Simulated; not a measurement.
**Al3Ru2: tests of the settings**

One table from this session's results is given with a row withheld; the runs are named, their logs left out.

Computed with an electronic-structure code (DFT PBE, scalar-relativistic, plane waves, PAW, unless a step's input says otherwise).

1 further run of the same task is left out (set aside as unsound or not needed).

**Starting point**

The structure is tetragonal, space group I4/mmm (No. 139). The conventional cell has a = 3.078 Å, b = 3.078 Å, c = 14.286 Å, α = 90.00°, β = 90.00°, γ = 90.00°. Al (site symmetry 4/mmm) has 8 Ru at 2.65 Å and 2 Al at 2.77 Å as nearest neighbours. Around Al (site symmetry 4mm) lie 5 Ru at 2.51 to 2.86 Å and 5 Al at 2.70 to 2.77 Å. Around Ru (site symmetry 4mm) lie 9 Al at 2.51 to 2.86 Å.

As a file:

```cif
data_structure
_symmetry_space_group_name_H-M 'P 1'
_symmetry_Int_Tables_number 1
_cell_length_a 7.4673
_cell_length_b 7.4673
_cell_length_c 7.4673
_cell_angle_alpha 156.214
_cell_angle_beta 156.214
_cell_angle_gamma 33.889
_cell_volume 67.67
loop_
_atom_site_label
_atom_site_type_symbol
_atom_site_fract_x
_atom_site_fract_y
_atom_site_fract_z
_atom_site_occupancy
Al1 Al 0.00000 0.00000 0.00000 1
Al2 Al 0.80618 0.80618 0.00000 1
Al3 Al 0.19382 0.19382 0.00000 1
Ru1 Ru 0.60587 0.60587 0.00000 1
Ru2 Ru 0.39413 0.39413 0.00000 1
```

The structure comes from the Materials Project (structure only); it is used as listed.

**The base input**

File input.yaml:

```yaml
crystal:
  lattice:
    - [-1.538900875, 1.538900875, 7.14310203]
    - [1.538900875, -1.538900875, 7.14310203]
    - [1.538900875, 1.538900875, -7.14310203]
  atoms:
    - { symbol: Al, position: [0.0, 0.0, 0.0] }
    - { symbol: Al, position: [0.80618462, 0.80618462, 0.0] }
    - { symbol: Al, position: [0.19381538, 0.19381538, 0.0] }
    - { symbol: Ru, position: [0.60586857, 0.60586857, 0.0] }
    - { symbol: Ru, position: [0.39413143, 0.39413143, 0.0] }
basis:
  ecutwfc: 420
kpoints:
  mp_grid: { grid: [16, 16, 16] }
hamiltonian:
  xc: pbe
scf:
  occupations: { method: gaussian, width: 0.1 }
output:
  forces: true
  stress: true
  eigenvalues: true
  populations: true
```

It was run beforehand and gave: -2674.6532 eV/atom at zero smearing, pressure 3.97 GPa, largest force 0.082 eV/Å, no gap on the mesh, in 6 SCF cycles and 27 s.

The first run:

File input.yaml:

```yaml
crystal:
  lattice:
    - [-1.538900875, 1.538900875, 7.14310203]
    - [1.538900875, -1.538900875, 7.14310203]
    - [1.538900875, 1.538900875, -7.14310203]
  atoms:
    - { symbol: Al, position: [0.0, 0.0, 0.0] }
    - { symbol: Al, position: [0.80618462, 0.80618462, 0.0] }
    - { symbol: Al, position: [0.19381538, 0.19381538, 0.0] }
    - { symbol: Ru, position: [0.60586857, 0.60586857, 0.0] }
    - { symbol: Ru, position: [0.39413143, 0.39413143, 0.0] }
basis:
  ecutwfc: 420
kpoints:
  mp_grid: { grid: [1, 1, 1] }
hamiltonian:
  xc: pbe
scf:
  occupations: { method: gaussian, width: 0.1 }
output:
  forces: true
  stress: true
  eigenvalues: true
```

Launch:

```
dft run input.yaml --threads 1 --pin off --max-ram 2560MiB --backend cpu --events-out ev --progress --plain --runs-dir out
```

Steps of the session up to this table: K-point mesh: 1×1×1; K-point mesh: 4×4×4; K-point mesh: 6×6×6; K-point mesh: 8×8×8; K-point mesh: 10×10×10; K-point mesh: 12×12×12; K-point mesh set to 14×14×14; K-point mesh: 18×18×18; K-point mesh set to 20×20×20; K-point mesh: 24×24×24.

One table of the session follows, with a row left open; its other results are not shown here.

It belongs to the step «The sweep of the k-point mesh side by side». 

```
    mesh  ΔE (meV/atom)  pressure (GPa)  largest change of a force component (eV/Å)
   1×1×1          -75.4            6.27                                       1.010
   4×4×4          -8.19            3.84                                       0.281
   6×6×6          -3.78            3.90                                       0.059
   8×8×8          -0.13            3.95                                       0.106
10×10×10              ?               ?                                           ?
12×12×12           1.56            4.02                                       0.040
14×14×14          -0.83            3.97                                       0.018
16×16×16          -0.34            3.97                                       0.018
18×18×18           0.56            3.98                                       0.023
20×20×20           0.58            3.99                                       0.008
24×24×24           0.00            3.98                                       0.000
```

Estimate the missing values for 10×10×10.

**Answer.** ΔE (meV/atom): 3.55; pressure (GPa): 4.03; largest change of a force component (eV/Å): 0.040. In the column «ΔE (meV/atom)» it is the highest.

Limits of these values: The error changes sign along the series, since a k mesh isn't variational, and a metal needs dense meshes to resolve its Fermi surface.

Time and hardware: 11 of the runs behind this (PBE single point; inputs of 5 atoms) took 0.65 to 72 s of wall time each (median 12 s), on one thread of Arm Neoverse V1 or Intel Xeon at 2.7 GHz. The hosts were shared, and the program was a development build.
